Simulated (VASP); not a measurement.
Input of a VASP 6.6.1 run:

Contents of INCAR:

```
SYSTEM = RbCl
PREC     = Accurate       ! precision mode
ENCUT    = 520            ! plane-wave cutoff, eV
EDIFF    = 1E-7           ! SCF threshold, eV
ISMEAR   = 0              ! smearing method
SIGMA    = 0.05           ! smearing width, eV
LREAL    = .False.        ! projectors in reciprocal space
LASPH    = .True.         ! aspherical terms in the spheres
NELM     = 100            ! most SCF steps
ALGO     = Normal         ! electronic algorithm
ISIF     = 2              ! what is computed and relaxed
LWAVE    = .False.        ! write WAVECAR
LCHARG   = .False.        ! write CHGCAR
GGA      = CA             ! functional
NBANDS   = 15             ! bands
```

File KPOINTS:

```
Automatic mesh
0
Gamma
  6 6 6
  0 0 0
```

Contents of POSCAR:

```
RbCl
1.0
    3.9359705100      0.0000000000      0.0000000000
    0.0000000000      3.9359705100      0.0000000000
    0.0000000000      0.0000000000      3.9359705100
Rb Cl
1 1
Direct
    0.0000000000      0.0000000000      0.0000000000
    0.5000000000      0.5000000000      0.5000000000
```

Potentials or basis: VASP PAW LDA potentials, release 64 (Rb_sv, Cl).

The run is started by

```console
$ cat potpaw_LDA.64/Rb_sv/POTCAR potpaw_LDA.64/Cl/POTCAR > POTCAR
$ mpirun -np 1 vasp_std > vasp.out
```

**Question.** Estimate the pressure.

**Answer.** -2.3 GPa.

**Question.** Predict the band gap on the k mesh.

**Answer.** 4.54 eV, indirect (least direct gap 4.63 eV).

A k mesh can miss the band edges.

Timing: the LDA single point behind this (2 atoms in its input) took 18 s of wall time on one MPI rank of Intel Xeon Platinum 8259CL (Skylake/Cascade Lake). The host was shared, so the time is rough.
